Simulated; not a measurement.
InGaAs2: how the energy converges with the cutoff

InGaAs2, R3m, a = 4.229 Å, c = 20.702 Å. The structure is a Materials Project entry; whether it is the stable form wasn't checked. The program: PBEsol, PAW, cutoff varied, Γ-centred 12×12×12 mesh on 4 atoms, Gaussian smearing 0.10 eV; no spin polarisation. Single points at one geometry, the cutoff alone changed; ΔE is the energy at zero smearing over the run at 850 eV (runs within 0.3 meV/atom of it are left out). The runs up to 380 eV lie under the cutoff recommended for these PAW datasets.

| cutoff (eV) | ΔE (meV/atom) |
| --- | --- |
| 150 | ? |
| 200 | 6423.55 |
| 250 | 888.04 |
| 300 | 81.50 |
| 350 | 5.43 |
| 380 | 2.09 |
| 420 | 1.21 |
| 460 | 0.63 |

Question: Assume ΔE falls exponentially with the cutoff, fit y = ln ΔE against x, the cutoff in eV, to the other rows, and predict the missing value.

Answer: y = 8.768, 6.789, 4.401, 1.692, 0.737, 0.191, -0.462. Means x = 337.1, y = 3.1594; Σ(Δx)² = 51743, ΣΔxΔy = -1945; the slope is their ratio. y = 15.83 − 0.03759 x, a factor of ten per 61 eV. At 150 eV this gives ΔE = 26675.48 meV/atom. The run gave 34375.22, a ratio of 0.78. Between neighbouring rows the decay runs from a factor of ten per 43 eV to one per 169 eV, so one exponential is only a rough guide.

Timing: 12 of the runs behind this (PBEsol single point; inputs of 4 atoms) needed 17 s to 4.5 min of wall time each (median 60 s), on one thread of Arm Neoverse V2 or virtual AMD Turin (Zen 5). Launch command: `dft run input.yaml --threads 1 --pin off --max-ram 2560MiB --backend cpu --events-out ev --progress --plain --runs-dir out`. The hosts were shared with other jobs. The program was a development build.
